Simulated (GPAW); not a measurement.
Crystal: YHg.

```xyz
2
Lattice="3.6800 0.0000 0.0000 0.0000 3.6800 0.0000 0.0000 0.0000 3.6800" Properties=species:S:1:pos:R:3 pbc="T T T"
Hg    0.0000    0.0000    0.0000
Y     1.8400    1.8400    1.8400
```

* Program: GPAW 26.7.0
* Task: relaxation of cell and atoms
* Functional: BLYP
* Potentials or basis: PAW data sets generated in the run's folder for this functional
* Cutoff: 600 eV
* Basis: pw
* k mesh: 7 × 7 × 7
* Occupations: fermi-dirac, width 0.05 eV
* Spin: no spin polarisation

At the start: pressure 6.2 GPa; volume 24.92 Å³/atom.

Q: How do energy, volume and symmetry change on relaxing?

A: Over 4 steps the energy falls by 41.2 meV/atom and the volume is 27.15 Å³/atom (+8.9 %); space group Pm-3m (No. 221, to 0.05 Å).

Step by step:
| step | energy change (eV) | largest force (eV/Å) | pressure (GPa) | volume (Å³) |
| --- | --- | --- | --- | --- |
| 1 | 0.0000 | 0.0000 | 6.17 | 49.84 |
| 2 | -0.0348 | 0.0000 | 4.48 | 50.87 |
| 3 | -0.0818 | 0.0000 | 0.41 | 53.95 |
| 4 | -0.0824 | 0.0000 | 0.03 | 54.29 |

Final structure:
```
CELL_PARAMETERS angstrom
3.78657 0.00000 0.00000
0.00000 3.78657 0.00000
0.00000 0.00000 3.78657
ATOMIC_POSITIONS crystal
Hg 0.00000 0.00000 0.00000
Y 0.50000 0.50000 0.50000
```

Caveat: the real-space grid changes only in steps as the cell moves.

Run time: the BLYP cell relaxation behind this (2 atoms in its input) took 56 s (wall time) on one thread of Arm Neoverse V2. The host was shared with other jobs.
